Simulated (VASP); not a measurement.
# BaZrS3 (Pnma) in VASP: notebook

One crystal, BaZrS3, is run at these levels: PBE+D3(BJ), PBEsol; tasks: relaxation of cell and atoms.

All numbers are computed with VASP 6.6.1; they aren't measurements. Logs are shortened: lines on timing, memory, paths and dates and some standing lists are left out, and cuts for length are marked.

## Step 1: The crystal as given

The structure is orthorhombic, space group Pnma (No. 62). Conventional cell: a = 7.134 Å, b = 10.042 Å, c = 7.064 Å, α = 90.00°, β = 90.00°, γ = 90.00°. Ba (site symmetry m) has 8 S at 3.18 to 3.46 Å as nearest neighbours. Around Zr (site symmetry -1) lie 6 S at 2.55 to 2.56 Å. S (site symmetry m) is surrounded by 2 Zr at 2.55 Å. S (site symmetry 1) has 2 Zr at 2.55 to 2.56 Å as nearest neighbours.

The cell is a database's computed one.

## Step 2: Relaxation of cell and atoms, PBE+D3(BJ)

File INCAR:

```
PREC = Accurate
ENCUT = 600
EDIFF = 1E-6
ISMEAR = 0
SIGMA = 0.03
LREAL = False
LASPH = True
NELM = 80
ALGO = Normal
ISIF = 3
LWAVE = False
LCHARG = False
GGA = PE
IVDW = 12
IBRION = 2
NSW = 90
EDIFFG = -0.01
KPAR = 4
```

File KPOINTS:

```
regular mesh
0
Gamma
  4 4 4
```

File POSCAR:

```
BaZrS3
1.0
    7.1344888100      0.0000000000      0.0000000000
    0.0000000000     10.0418237600      0.0000000000
    0.0000000000      0.0000000000      7.0635613000
Ba Zr S
4 4 12
Direct
    0.0430272500      0.2500000000      0.0087500800
    0.4569727500      0.7500000000      0.5087500800
    0.5430272500      0.2500000000      0.4912499200
    0.9569727500      0.7500000000      0.9912499200
    0.0000000000      0.0000000000      0.5000000000
    0.5000000000      0.0000000000      0.0000000000
    0.5000000000      0.5000000000      0.0000000000
    0.0000000000      0.5000000000      0.5000000000
    0.9941581600      0.2500000000      0.5608972600
    0.5058418400      0.7500000000      0.0608972600
    0.4941581600      0.2500000000      0.9391027400
    0.0058418400      0.7500000000      0.4391027400
    0.2132557900      0.9681785700      0.7866180500
    0.2867442100      0.0318214300      0.2866180500
    0.7132557900      0.5318214300      0.7133819500
    0.7867442100      0.4681785700      0.2133819500
    0.7867442100      0.0318214300      0.2133819500
    0.7132557900      0.9681785700      0.7133819500
    0.2867442100      0.4681785700      0.2866180500
    0.2132557900      0.5318214300      0.7866180500
```

Potentials or basis: VASP PAW PBE potentials, release 64 (Ba_sv, Zr_sv, S).

Command:

```
$ cat potpaw_PBE.64/Ba_sv/POTCAR potpaw_PBE.64/Zr_sv/POTCAR potpaw_PBE.64/S/POTCAR > POTCAR
$ mpirun -np 4 vasp_std > vasp.out
```

OUTCAR:

```text
PREC = Accurate
   ENCUT = 600
   EDIFF = 1E-6
   ISMEAR = 0
   LREAL = False
   LASPH = True
   NELM = 80
   ISIF = 3
   GGA = PE
   IVDW = 12
   IBRION = 2
   NSW = 90
   EDIFFG = -0.01
 IVDW          = 12

 ion  position               nearest neighbor table
   1  0.043  0.250  0.009-   9 3.18  16 3.20  17 3.20  11 3.26  14 3.42  19 3.42  13 3.46  20 3.46
                             6 4.12   7 4.12   5 4.29   8 4.29
   2  0.457  0.750  0.509-  10 3.18  15 3.20  18 3.20  12 3.26  13 3.42  20 3.42  19 3.46  14 3.46
                             5 4.12   8 4.12   7 4.29   6 4.29
   3  0.543  0.250  0.491-  11 3.18  14 3.20  19 3.20   9 3.26  17 3.42  16 3.42  18 3.46  15 3.46
                             5 4.12   8 4.12   7 4.29   6 4.29
   4  0.957  0.750  0.991-  12 3.18  13 3.20  20 3.20  10 3.26  18 3.42  15 3.42  16 3.46  17 3.46
                             6 4.12   7 4.12   5 4.29   8 4.29
   5  0.000  0.000  0.500-   9 2.55  12 2.55  13 2.55  17 2.55  14 2.56  18 2.56   2 4.12   3 4.12
                             1 4.29   4 4.29
   6  0.500  0.000  0.000-  10 2.55  11 2.55  14 2.55  18 2.55  17 2.56  13 2.56   1 4.12   4 4.12
                             3 4.29   2 4.29
   7  0.500  0.500  0.000-  10 2.55  11 2.55  15 2.55  19 2.55  16 2.56  20 2.56   1 4.12   4 4.12
                             3 4.29   2 4.29
   8  0.000  0.500  0.500-   9 2.55  12 2.55  16 2.55  20 2.55  19 2.56  15 2.56   2 4.12   3 4.12
                             1 4.29   4 4.29
   9  0.994  0.250  0.561-   5 2.55   8 2.55   1 3.18   3 3.26
  10  0.506  0.750  0.061-   6 2.55   7 2.55   2 3.18   4 3.26
  11  0.494  0.250  0.939-   6 2.55   7 2.55   3 3.18   1 3.26
  12  0.006  0.750  0.439-   5 2.55   8 2.55   4 3.18   2 3.26
  13  0.213  0.968  0.787-   5 2.55   6 2.56   4 3.20   2 3.42   1 3.46
  14  0.287  0.032  0.287-   6 2.55   5 2.56   3 3.20   1 3.42   2 3.46
  15  0.713  0.532  0.713-   7 2.55   8 2.56   2 3.20   4 3.42   3 3.46
  16  0.787  0.468  0.213-   8 2.55   7 2.56   1 3.20   3 3.42   4 3.46
  17  0.787  0.032  0.213-   5 2.55   6 2.56   1 3.20   3 3.42   4 3.46
  18  0.713  0.968  0.713-   6 2.55   5 2.56   2 3.20   4 3.42   3 3.46
  19  0.287  0.468  0.287-   7 2.55   8 2.56   3 3.20   1 3.42   2 3.46
  20  0.213  0.532  0.787-   8 2.55   7 2.56   4 3.20   2 3.42   1 3.46

  LATTYP: Found a simple orthorhombic cell.
 ALAT       =     7.0635613000
 B/A-ratio  =     1.0100413243
 C/A-ratio  =     1.4216375187

  Lattice vectors:

 A1 = (   0.0000000000,   0.0000000000,   7.0635613000)
 A2 = (   7.1344888100,   0.0000000000,   0.0000000000)
 A3 = (   0.0000000000,  10.0418237600,   0.0000000000)

Analysis of symmetry for initial positions (statically):
=====================================================================
 Subroutine PRICEL returns:
 Original cell was already a primitive cell.

 Routine SETGRP: Setting up the symmetry group for a
 simple orthorhombic supercell.

 Subroutine GETGRP returns: Found  8 space group operations
 (whereof  2 operations were pure point group operations)
 out of a pool of  8 trial point group operations.

The static configuration has the point symmetry S_2 .
 The point group associated with its full space group is D_2h.

Analysis of symmetry for dynamics (positions and initial velocities):
=====================================================================
 Subroutine PRICEL returns:
 Original cell was already a primitive cell.

 Routine SETGRP: Setting up the symmetry group for a
 simple orthorhombic supercell.

 Subroutine GETGRP returns: Found  8 space group operations
 (whereof  2 operations were pure point group operations)
 out of a pool of  8 trial point group operations.

The dynamic configuration has the point symmetry S_2 .
 The point group associated with its full space group is D_2h.

 Subroutine INISYM returns: Found  8 space group operations
 (whereof  2 operations are pure point group operations),
 and found     1 'primitive' translations

----------------------------------------------------------------------------------------

                                     Primitive cell

  volume of cell :     506.0567

  direct lattice vectors                    reciprocal lattice vectors
     7.134488810  0.000000000  0.000000000     0.140164212  0.000000000  0.000000000
     0.000000000 10.041823760  0.000000000     0.000000000  0.099583504  0.000000000
     0.000000000  0.000000000  7.063561300     0.000000000  0.000000000  0.141571646

  length of vectors
     7.134488810 10.041823760  7.063561300     0.140164212  0.099583504  0.141571646

  position of ions in fractional coordinates (direct lattice)
     0.043027250  0.250000000  0.008750080
     0.456972750  0.750000000  0.508750080
     0.543027250  0.250000000  0.491249920
     0.956972750  0.750000000  0.991249920
     0.000000000  0.000000000  0.500000000
     0.500000000  0.000000000  0.000000000
[... 12 lines left out ...]
     0.286744210  0.468178570  0.286618050
     0.213255790  0.531821430  0.786618050

  ion indices of the primitive-cell ions
   primitive index   ion index
                 1           1
                 2           2
                 3           3
                 4           4
                 5           5
                 6           6
[... 12 lines left out ...]
                19          19
                20          20

----------------------------------------------------------------------------------------

 KPOINTS: regular mesh

Automatic generation of k-mesh.
 Grid dimensions read from file:
 generate k-points for:    4    4    4

 Generating k-lattice:

  Cartesian coordinates                     Fractional coordinates (reciprocal lattice)
     0.035041053  0.000000000  0.000000000     0.250000000  0.000000000  0.000000000
     0.000000000  0.024895876  0.000000000     0.000000000  0.250000000  0.000000000
     0.000000000  0.000000000  0.035392912     0.000000000  0.000000000  0.250000000

  Length of vectors
     0.035041053  0.024895876  0.035392912

  Shift w.r.t. Gamma in fractional coordinates (k-lattice)
     0.000000000  0.000000000  0.000000000

 Subroutine IBZKPT returns following result:
 ===========================================

 Found     27 irreducible k-points:

 Following reciprocal coordinates:
            Coordinates               Weight
  0.000000  0.000000  0.000000      1.000000
  0.250000  0.000000  0.000000      2.000000
  0.500000  0.000000  0.000000      1.000000
  0.000000  0.250000  0.000000      2.000000
  0.250000  0.250000  0.000000      4.000000
  0.500000  0.250000  0.000000      2.000000
[... 16 lines left out ...]
  0.250000  0.250000  0.500000      4.000000
  0.500000  0.250000  0.500000      2.000000
 [... further k-points ...]
   k-points           NKPTS =     27   k-points in BZ     NKDIM =     27   number of bands    NBANDS=     96
   number of dos      NEDOS =    301   number of ions     NIONS =     20
   total plane-waves  NPLWV = 268800
   dimension x,y,z NGX =    60 NGY =   80 NGZ =   56
   dimension x,y,z NGXF=   120 NGYF=  160 NGZF=  112
   ions per type =               4   4  12
   NGX,Y,Z   is equivalent  to a cutoff of  13.98, 13.24, 13.18 a.u.
   NGXF,Y,Z  is equivalent  to a cutoff of  27.96, 26.49, 26.36 a.u.
 SYSTEM =  unknown system
   PREC   = accura    normal or accurate (medium, high low for compatibility)
   ISTART =      0    job   : 0-new  1-cont  2-samecut
   ICHARG =      2    charge: 1-file 2-atom 10-const
   ISPIN  =      1    spin polarized calculation?
   LNONCOLLINEAR =      F non collinear calculations
   LSORBIT =      F    spin-orbit coupling
   LASPH  =      T    aspherical Exc in radial PAW
   ENCUT  =  600.0 eV  44.10 Ry    6.64 a.u.  14.25 20.06 14.11*2*pi/ulx,y,z
   NELM   =     80;   NELMIN=  2; NELMDL= -5     # of ELM steps
   EDIFF  = 0.1E-05   stopping-criterion for ELM
   LREAL  =      F    real-space projection
   EDIFFG = -.1E-01   stopping-criterion for IOM
   NSW    =     90    number of steps for IOM
   IBRION =      2    ionic relax: 0-MD 1-quasi-New 2-CG
   NFREE  =      1    steps in history (QN), initial steepest desc. (CG)
   ISIF   =      3    stress and relaxation
   ISYM   =      2    0-nonsym 1-usesym 2-fastsym
   POTIM  = 0.5000    time-step for ionic-motion
   TEBEG  =    0.0;   TEEND  =   0.0 temperature during run
   PSTRESS=    0.0 pullay stress
   NELECT =     160.0000    total number of electrons
   NUPDOWN=      -1.0000    fix difference up-down
   EMIN   =  10.00;   EMAX   =-10.00  energy-range for DOS
   EFERMI =   0.00;   METHOD = LEGACY
   ISMEAR =     0;   SIGMA  =   0.03  broadening in eV -4-tet -1-fermi 0-gaus
   EFERMI_NEDOS =   21; number of points for ismear=-14 and -15
   IALGO  =     38    algorithm
   IMIX   =      4    mixing-type and parameters
     AMIX     =   0.40;   BMIX     =  1.00
     AMIX_MAG =   1.60;   BMIX_MAG =  1.00
  volume/ion in A,a.u.               =      25.30       170.75
  Fermi-wavevector in a.u.,A,eV,Ry     =   1.115274  2.107563 16.923432  1.243837
  Thomas-Fermi vector in A             =   2.251878
   LORBIT       =      0    0 simple, 1 ext, 2 COOP (PROOUT), +10 PAW based schemes
   GGA     = PE    functional components
   LHFCALC =     F    Hartree Fock is set to
   AEXX    =    0.0000 exact exchange contribution
   IVDW    =    12    specifies the selected vdW correction
   LEPSILON=     F    determine dielectric tensor
   LRPA    =     F    only Hartree local field effects (RPA)
 conjugate gradient relaxation of ions
 non-spin polarized calculation
 Gauss-broadening in eV      SIGMA  =   0.03
  energy-cutoff  :      600.00
  volume of cell :      506.06
 maximum number of plane-waves:     16936
 NGX is ok and might be reduce to    60
   NGX = 29   NGY = 41   NGZ = 29

--------------------------------------- Ionic step        1  -------------------------------------------

 number of electron     159.9999995 magnetization

 Free energy of the ion-electron system (eV)
  ---------------------------------------------------
  ext. energy  EPLUGINS =         0.00000000
  ---------------------------------------------------
  free energy    TOTEN  =      -127.86566629 eV

  energy without entropy =     -127.86566629  energy(sigma->0) =     -127.86566629

------------------------ aborting loop because EDIFF is reached ----------------------------------------

 Edisp (eV)   -6.69388

 E8    (eV) :    -3.0565

  FORCE on cell =-STRESS in cart. coord.  units (eV):
  Direction    XX          YY          ZZ          XY          YZ          ZX
  --------------------------------------------------------------------------------------
  -------------------------------------------------------------------------------------
  Total      -5.75926    -5.79876    -5.82642     0.00000     0.00000    -0.00000
  in kB     -18.23383   -18.35890   -18.44648     0.00000     0.00000    -0.00000
  external pressure =      -18.35 kB  Pullay stress =        0.00 kB
[... 151 lines left out ...]
  FREE ENERGIE OF THE ION-ELECTRON SYSTEM (eV)
  ---------------------------------------------------
  free  energy   TOTEN  =      -134.6321545529 eV

  energy  without entropy=     -134.6321545529  energy(sigma->0) =     -134.63215455

[... ionic steps 4 to 15 ...]

--------------------------------------- Ionic step       16  -------------------------------------------

 number of electron     160.0000002 magnetization

------------------------ aborting loop because EDIFF is reached ----------------------------------------

 Edisp (eV)   -6.87036

 E8    (eV) :    -3.1347
[... 105 lines left out ...]
  energy  without entropy=     -134.6411044949  energy(sigma->0) =     -134.64110449

--------------------------------------- Ionic step       18  -------------------------------------------

 number of electron     160.0000002 magnetization

 Free energy of the ion-electron system (eV)
  ---------------------------------------------------
  ext. energy  EPLUGINS =         0.00000000
  ---------------------------------------------------
  free energy    TOTEN  =      -127.76578861 eV

  energy without entropy =     -127.76578861  energy(sigma->0) =     -127.76578861

 E-fermi :   4.0797     XC(G=0):  -9.5544

 val. band max:        3.8700470926   @ k =   0.0000   0.0000   0.0000
 cond. band min:       4.8825272095   @ k =   0.0000   0.0000   0.0000
 fundamental gap:      1.0124801169
 Fermi energy:         4.0797438770

 k-point     1 :       0.0000    0.0000    0.0000
  band No.  band energies     occupation
      1     -44.9589      2.00000
      2     -44.9586      2.00000
      3     -44.9584      2.00000
      4     -44.9582      2.00000
      5     -23.0222      2.00000
      6     -23.0187      2.00000
[... 2269 lines left out ...]
     91       7.1544      0.00000
     92       7.1544      0.00000

 [... further k-points ...]

 [bands above 92 left out]

------------------------ aborting loop because EDIFF is reached ----------------------------------------

 Edisp (eV)   -6.87543

 E8    (eV) :    -3.1369

  FORCE on cell =-STRESS in cart. coord.  units (eV):
  Direction    XX          YY          ZZ          XY          YZ          ZX
  --------------------------------------------------------------------------------------
  -------------------------------------------------------------------------------------
  Total       0.11930     0.17846     0.11480     0.00000     0.00000     0.00000
  in kB       0.38791     0.58024     0.37327     0.00000     0.00000     0.00000
  external pressure =        0.45 kB  Pullay stress =        0.00 kB
[... 35 lines left out ...]
  FREE ENERGIE OF THE ION-ELECTRON SYSTEM (eV)
  ---------------------------------------------------
  free  energy   TOTEN  =      -134.6412166057 eV

  energy  without entropy=     -134.6412166057  energy(sigma->0) =     -134.64121661

 reached required accuracy - stopping structural energy minimisation
```

It took 88 min on 4 MPI ranks of Intel Xeon 6975P-C (Granite Rapids), shared host; peak memory 1.5 GiB.

What came out:

* Free energy: -134.6412 eV
* Relaxed volume: 24.64 Å³/atom
* Relaxed cell: a = 7.083 Å, b = 9.953 Å, c = 6.990 Å, α = 90.00°, β = 90.00°, γ = 90.00°
* Space group after relaxing (to 0.05 Å): Pnma (No. 62)
* Energy gained by relaxing: 4.1 meV/atom
* Ionic steps: 18
* Pressure after relaxing: 0.0 GPa
* Largest force after relaxing: 0.009 eV/Å
* Band gap on the k mesh: 1.01 eV, direct
* Dispersion energy per atom: -0.344 eV

Forces in eV/Å, atoms in the order of the input:
```
Ba  -0.003  0.000  0.008
Ba   0.003  0.000  0.008
Ba  -0.003  0.000 -0.008
Ba   0.003  0.000 -0.008
Zr   0.000  0.000  0.000
Zr   0.000  0.000  0.000
Zr   0.000  0.000  0.000
Zr   0.000  0.000  0.000
S    0.001  0.000 -0.003
S   -0.001  0.000 -0.003
S    0.001  0.000  0.003
S   -0.001  0.000  0.003
S   -0.008  0.001  0.003
S    0.008 -0.001  0.003
S   -0.008 -0.001 -0.003
S    0.008  0.001 -0.003
S    0.008 -0.001 -0.003
S   -0.008  0.001 -0.003
S    0.008  0.001  0.003
S   -0.008 -0.001  0.003
```

Step by step:
```csv
step,energy change (eV),largest force (eV/Å),pressure (GPa),volume (Å³)
1,0.0000,0.0357,-1.83,506.06
2,-0.0356,0.0725,1.41,485.13
3,-0.0726,0.0464,0.00,493.68
4,-0.0726,0.0471,0.04,493.44
5,-0.0736,0.0421,0.04,493.37
6,-0.0762,0.0299,0.04,493.17
7,-0.0781,0.0368,0.05,492.77
8,-0.0792,0.0403,-0.04,493.32
9,-0.0793,0.0419,-0.08,493.56
10,-0.0800,0.0353,0.03,492.80
11,-0.0800,0.0339,0.06,492.64
12,-0.0808,0.0213,0.03,492.84
13,-0.0810,0.0203,0.02,492.95
14,-0.0810,0.0275,-0.02,493.16
15,-0.0810,0.0240,0.00,493.06
16,-0.0814,0.0114,-0.01,493.13
17,-0.0816,0.0106,-0.02,493.20
18,-0.0817,0.0085,0.04,492.77
```

Final structure:
```
CELL_PARAMETERS angstrom
7.08281 0.00000 0.00000
0.00000 9.95347 0.00000
0.00000 0.00000 6.98973
ATOMIC_POSITIONS crystal
Ba 0.04833 0.25000 0.00991
Ba 0.45167 0.75000 0.50991
Ba 0.54833 0.25000 0.49009
Ba 0.95167 0.75000 0.99009
Zr 0.00000 0.00000 0.50000
Zr 0.50000 0.00000 0.00000
Zr 0.50000 0.50000 0.00000
Zr 0.00000 0.50000 0.50000
S 0.99576 0.25000 0.56429
S 0.50424 0.75000 0.06429
S 0.49576 0.25000 0.93571
S 0.00424 0.75000 0.43571
S 0.21103 0.96630 0.78910
S 0.28897 0.03370 0.28910
S 0.71103 0.53370 0.71090
S 0.78897 0.46630 0.21090
S 0.78897 0.03370 0.21090
S 0.71103 0.96630 0.71090
S 0.28897 0.46630 0.28910
S 0.21103 0.53370 0.78910
```

Caveat: spin-orbit coupling is left out, which moves the levels of the heavy elements.

(Part 1 of 2 ends here.)
